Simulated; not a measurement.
## Ideal shear of a crystal plane in Ga₂AsP

The calculation used an electronic-structure code, DFT PBEsol, scalar-relativistic, plane waves, PAW. The runs took a 420 eV cutoff, a Γ-centred 8×8×2 mesh and Gaussian smearing (0.05 eV). No spin polarisation. Energies are free energies at this smearing, counted from the undisturbed cell; pressure is positive in compression.

Reference structure (relaxed at this level; it needn't be the usual structure):

```
CELL_PARAMETERS angstrom
-1.96108 -3.39669 0.00000
1.96108 -3.39669 0.00000
0.00000 0.00000 19.22588
ATOMIC_POSITIONS crystal
Ga 0.00000 0.00000 0.60305
Ga 0.33333 0.33333 0.93639
Ga 0.66667 0.66667 0.26972
Ga 0.00000 0.00000 0.10813
Ga 0.33333 0.33333 0.44146
Ga 0.66667 0.66667 0.77480
P 0.00000 0.00000 0.23066
P 0.33333 0.33333 0.56399
P 0.66667 0.66667 0.89733
As 0.00000 0.00000 0.73036
As 0.33333 0.33333 0.06369
As 0.66667 0.66667 0.39702
```

The cut lies on the cell's a–b face, a (0 0 -1) plane (indices in the standard cell, whose axes needn't be the Cartesian ones shown) of area 13.32 Å², between layers 2.45 Å apart. Vector c is tilted by f times 1·a + 1·b (length 6.793 Å) with the atoms' Cartesian places fixed: one unrelaxed fault a cell. The traction is dγ/du, the slope of γ against the slip u in Å.

```csv
f,γ (mJ/m²),traction (GPa)
0.0000,0,0.0
0.0833,158,5.8
0.1667,669,11.8
0.2500,1386,12.0
0.3333,1769,0.0
0.4167,1520,-6.2
0.5000,1241,-3.0
0.5833,1186,0.7
0.6667,1238,0.0
0.7500,1067,-6.5
0.8333,575,-9.4
```

Q: Read off the first barrier and the stress needed to climb it, and compare with Frenkel's sinusoid.

A: The first sampled maximum lies at f = 0.333, a slip of 2.26 Å, with γ ≈ 1769 mJ/m², which stands in for the unstable fault energy γ_us, and the steepest sampled slope before it is 12.0 GPa. A sinusoid γ = γ_us sin²(πu/λ) with its maximum there has λ = 4.53 Å and a largest slope πγ_us/λ = 12.3 GPa (1 mJ/m² per Å = 0.01 GPa). The stand-in is too high: a rotation axis of order three or more passes through this point, so the curvature is the same in every direction of the plane and the point is a peak of the γ-surface, which slip goes round.

Q: Is there a metastable fault on this line?

A: The samples dip to a local minimum of 1186 mJ/m² at f = 0.583. It lies off the rotation axes, between two maxima that lie on them, so it is most likely the pass between two peaks of the γ-surface: a saddle for slip across the line, a better estimate of γ_us, and no metastable fault.

The cut is rigid; relaxing the faces lowers these energies and usually the stresses.

The gap closes along the scan, which can put kinks into the curve.

Cost: 11 runs of about 7.4 core-minutes in all, on Intel Xeon 6975P-C (Granite Rapids) (shared hosts).